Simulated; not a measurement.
# Quadrupolar parameters in K₃NaSe₂O₈

The cell is a computed structure from the Materials Project (it need not be an observed phase), its atoms then relaxed with PBE in this cell.

```cif
data_K3NaSe2O8
_symmetry_space_group_name_H-M 'P-3m1'
_symmetry_Int_Tables_number 164
_cell_length_a 5.8141
_cell_length_b 5.8141
_cell_length_c 7.4564
_cell_angle_alpha 90.000
_cell_angle_beta 90.000
_cell_angle_gamma 120.000
loop_
_atom_site_label
_atom_site_type_symbol
_atom_site_symmetry_multiplicity
_atom_site_Wyckoff_symbol
_atom_site_fract_x
_atom_site_fract_y
_atom_site_fract_z
K1 K 1 b 0.0000 0.0000 0.5000
K2 K 2 d 0.6667 0.3333 0.1592
Na Na 1 a 0.0000 0.0000 0.0000
Se Se 2 d 0.6667 0.3333 0.7189
O7 O 6 i 0.3578 0.1789 0.8004
O13 O 2 d 0.3333 0.6667 0.5014
```

One atom of each set is listed.

Level of theory: DFT, PBE, plane waves and PAW, scalar-relativistic, 420 eV cutoff, Γ-centred 5×5×4 k-points, Fermi–Dirac smearing 0.02 eV.

C_Q = eQV_zz/h, which is 24.18 MHz for Q = 1 b and V_zz = 10²¹ V/m²; η = (V_xx − V_yy)/V_zz.

⁴¹K: I = 3/2, Q = 73.40 mb; Na-23: I = 3/2, Q = 104.0 mb; 17O: I = 5/2, Q = -25.58 mb. Nuclear quadrupole moments: year-2017 set (Pyykkö).

(1) Which values are expected at the nuclei?

Results:

(1) 

```
site  atoms                                              first shell  V_zz (10²¹ V/m²)     η  C_Q (MHz)
  K1      1                                      12 O at 2.87–3.36 Å             -1.86  0.00      -3.30
  K2      2                                      10 O at 2.53–3.09 Å            -0.005  0.00     -0.008
  Na      1                                            6 O at 2.34 Å             -0.29  0.00     -0.723
  Se      2                                       4 O at 1.64–1.67 Å             -2.55  0.00          –
  O7      6  1 Se at 1.67 Å; also 1 Na at 2.34 Å, 4 K at 2.87–3.09 Å             16.57  0.00      -10.3
 O13      2                       1 Se at 1.64 Å; also 1 K at 2.53 Å             17.53  0.00      -10.8
```

An axis of threefold or higher order runs through K1, K2, Na, Se and O13, so V_zz lies along it and η is zero. At O7 V_zz points along its bond to Se (within 2°).

Se has no stable isotope with a ground-state quadrupole moment in the table, so no C_Q is given.

The run behind this (14 atoms in its input) took 57 s on one thread of Arm Neoverse V1. Launch command: `dft run input.yaml --threads 1 --pin off --max-ram 2560MiB --backend cpu --events-out ev --progress --plain --runs-dir out`. The host was shared, and the program was a development build.
